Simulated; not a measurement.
## LiB (P6_3/mmc), a vibration from a frozen displacement

Computed with an electronic-structure code, DFT PBEsol, scalar-relativistic, plane waves, PAW. The runs took a 420 eV cutoff, a Γ-centred 12×12×16 mesh and Gaussian smearing (0.15 eV). No spin polarisation. Energies are free energies at this smearing, counted from the undisturbed cell; pressure is positive in compression.

Zero of the scan (relaxed at this level; it needn't be the usual structure):

```xyz
4
Lattice="3.9863 0.0000 0.0000 -1.9931 3.4522 0.0000 0.0000 0.0000 3.1070" Properties=species:S:1:pos:R:3 pbc="T T T"
Li    0.0000    2.3015    0.7767
Li    1.9931    1.1507    2.3302
B     0.0000    0.0000    0.7767
B     0.0000    0.0000    2.3302
```

Every B atom is moved by x along the Cartesian unit vector (0.707, 0.707, 0.000); the cell and all other atoms stay fixed. The cell's volume is 42.76 Å³; the moved atoms weigh 21.620 u together and the others 13.880 u. Some rows repeat others by symmetry and weren't run.

```csv
x (Å),ΔE (meV/cell),total force on the moved atoms along the move (eV/Å),pressure (GPa)
-0.1000,25.88,0.5210,0.2241
-0.0875,19.79,0.4545,0.1757
-0.0750,14.52,0.3886,0.1339
-0.0625,10.07,0.3230,0.0984
-0.0500,6.44,0.2580,0.0695
-0.0375,3.62,0.1932,0.0470
-0.0250,1.61,0.1287,0.0309
-0.0125,0.40,0.0643,0.0213
0.0000,0.00,0.0000,0.0181
0.0125,0.40,-0.0643,0.0213
0.0250,1.61,-0.1287,0.0309
0.0375,3.62,-0.1932,0.0470
0.0500,6.44,-0.2580,0.0695
0.0625,10.07,-0.3230,0.0984
0.0750,14.52,-0.3886,0.1339
0.0875,19.79,-0.4545,0.1757
0.1000,25.88,-0.5210,0.2241
```

Task: What frequency belongs to this motion?

Result: The force constant is k = −dF/dx = 5.142 eV/Å², from the parabola through x = -0.0125, 0 and 0.0125. In every cell the moved atoms swing against the rest, so the mass is μ = m₁m₂/(m₁ + m₂) = 8.453 u, and ν̃ = 521.5 cm⁻¹ × √(|k|/μ) = 407 cm⁻¹. To first order in x, and within 1 %, the force on every atom lies along the move and, within each of the two groups, in proportion to the atom's mass, so this is itself a mode at the zone centre of this cell.

Task: How far does the harmonic law reach?

Result: At x = -0.100 Å, kx²/2 = 25.71 meV against the computed 25.88 meV (+0.7 %): the well is still close to harmonic there.

In a metal these slopes depend on the k mesh and the smearing.

Cost: 9 runs of about 3.9 core-minutes in all, on Arm Neoverse V1 (shared hosts).